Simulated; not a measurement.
Ti4AlN3 at a changed volume — quadrupolar parameters

The cell is a structure deposited in the COD, relaxed with PBE at fixed cell and then changed (volume scaled by 1.06, ions relaxed).

```cif
data_Ti4AlN3
_symmetry_space_group_name_H-M 'P6_3/mmc'
_symmetry_Int_Tables_number 194
_cell_length_a 3.0497
_cell_length_b 3.0497
_cell_length_c 23.8549
_cell_angle_alpha 90.000
_cell_angle_beta 90.000
_cell_angle_gamma 120.000
loop_
_atom_site_label
_atom_site_type_symbol
_atom_site_symmetry_multiplicity
_atom_site_Wyckoff_symbol
_atom_site_fract_x
_atom_site_fract_y
_atom_site_fract_z
Ti1 Ti 4 e 0.0000 0.0000 0.1525
Ti5 Ti 4 f 0.3333 0.6667 0.0533
Al Al 2 c 0.3333 0.6667 0.2500
N11 N 2 a 0.0000 0.0000 0.0000
N13 N 4 f 0.6667 0.3333 0.1047
```

One atom of each set is listed.

The numbers come from a DFT calculation (PBE, plane waves and PAW, scalar-relativistic, 420 eV cutoff, Γ-centred 14×14×2 k-points, Fermi–Dirac smearing 0.05 eV).

Conventions: |V_zz| ≥ |V_yy| ≥ |V_xx|, η = (V_xx − V_yy)/V_zz, C_Q = eQV_zz/h.

⁴⁷Ti: I = 5/2, Q = 302.0 mb; ²⁷Al: I = 5/2, Q = 146.6 mb; 14N: I = 1, Q = 20.44 mb. Q values from Pyykkö, Mol. Phys. 116, 1328 (2018).

Q: Which values are expected at the nuclei?

A: 

| site | atoms | first shell | V_xx, V_yy, V_zz (10²¹ V/m²) | η | C_Q (MHz) |
| --- | --- | --- | --- | --- | --- |
| Ti1 | 4 | 3 N at 2.10 Å | -0.69, -0.69, 1.38 | 0.00 | 10.1 |
| Ti5 | 4 | 6 N at 2.14–2.17 Å | 0.19, 0.19, -0.37 | 0.00 | -2.73 |
| Al | 2 | 6 Ti at 2.92 Å | 1.94, 1.94, -3.89 | 0.00 | -13.8 |
| N11 | 2 | 6 Ti at 2.17 Å | 0.18, 0.18, -0.36 | 0.00 | -0.179 |
| N13 | 4 | 6 Ti at 2.10–2.14 Å | -0.030, -0.030, 0.060 | 0.00 | 0.030 |

An axis of threefold or higher order runs through Ti1, Ti5, Al, N11 and N13, so V_zz lies along it and η is zero.

The run finds no gap above 0.1 eV (a metal, or nearly one), so the gradients can move by 10 % or more with the k-mesh. At this changed cell the PBE pressure is -9 GPa.

The relaxation (5 steps) took 52 s of wall time (3.3 min of CPU time) and 1.2 GiB at its peak, on 4 threads of Intel Xeon Platinum 8259CL CPU @ 2.50GHz (Skylake/Cascade Lake) (x86_64; 16 cores open to the job, memory cap 8.0 GiB, no GPU), a shared host with a load of 0.4 a core.
